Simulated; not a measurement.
## VO2 under changes of volume

One of the cells (12.336 Å³/atom); the others are scaled copies at fixed shape and fractional positions:

```
V O
1.0
     2.51207   -1.53360    0.00000
     2.51207    1.53360    0.00000
    -1.55291    0.00000    4.80323
V O
1 2
Direct
  0.00000 0.00000 0.00000
  0.26167 0.26167 0.79892
  0.73833 0.73833 0.20108
```

The cell comes from a database or a generator and needn't be the stable form of this composition.

- Program: an electronic-structure code
- Functional: RPBE
- Potentials or basis: built-in PAW
- Cutoff: 420 eV (not typed: the program's choice for these potentials)
- k mesh: 10 × 10 × 6
- Occupations: fermi-dirac, width 0.05 eV
- Spin: collinear spin, ferromagnetic start
- Starting moments: [2.0, 0.0, 0.0] μB

| volume (Å³/atom) | energy over the lowest point (meV/atom) | pressure (GPa) | largest force (eV/Å) |
| --- | --- | --- | --- |
| 11.596 | ? | ? | ? |
| 11.843 | 3.43 | 4.2 | 0.475 |
| 12.090 | 0.00 | 0.3 | 0.267 |
| 12.336 | 2.16 | -3.1 | 0.319 |
| 12.583 | 9.38 | -6.2 | 0.526 |
| 12.830 | 21.08 | -9.0 | 0.750 |
| 13.077 | 36.83 | -11.5 | 0.965 |

Problem. What does the run at 11.596 Å³/atom give?

Solution. Energy over the lowest point 13.10 meV/atom; pressure 8.5 GPa; largest force 0.785 eV/Å.

Worked out: A Birch-Murnaghan fit of order 3 (a polynomial in V^(-2/3)) to the other rows has its minimum at 12.11 Å³/atom with B0 = V·E''(V) = 177 GPa and B' = 4.5 at fixed shape and positions, which overstates the stiffness. It gives 13.15 meV/atom at 11.596 Å³/atom, against the run's 13.10, and -dE/dV = 8.5 GPa, against 8.5.

Energies are extrapolated to zero smearing.

Caveats: the PAW data sets come from PBE, with cores solved anew for the run's functional, which leaves a small shift of forces and pressure.

Time and hardware: 7 timed runs behind this (RPBE single point; inputs of 3 atoms) needed 8.7 to 12 s of wall time each (median 10 s), on 2 threads of Arm Neoverse V1. Launch command: `dft run input.yaml --threads 2 --pin off --max-ram 5120MiB --backend cpu --events-out ev --progress --plain --runs-dir out`. The hosts were shared, so the times are rough. The program was a development build.
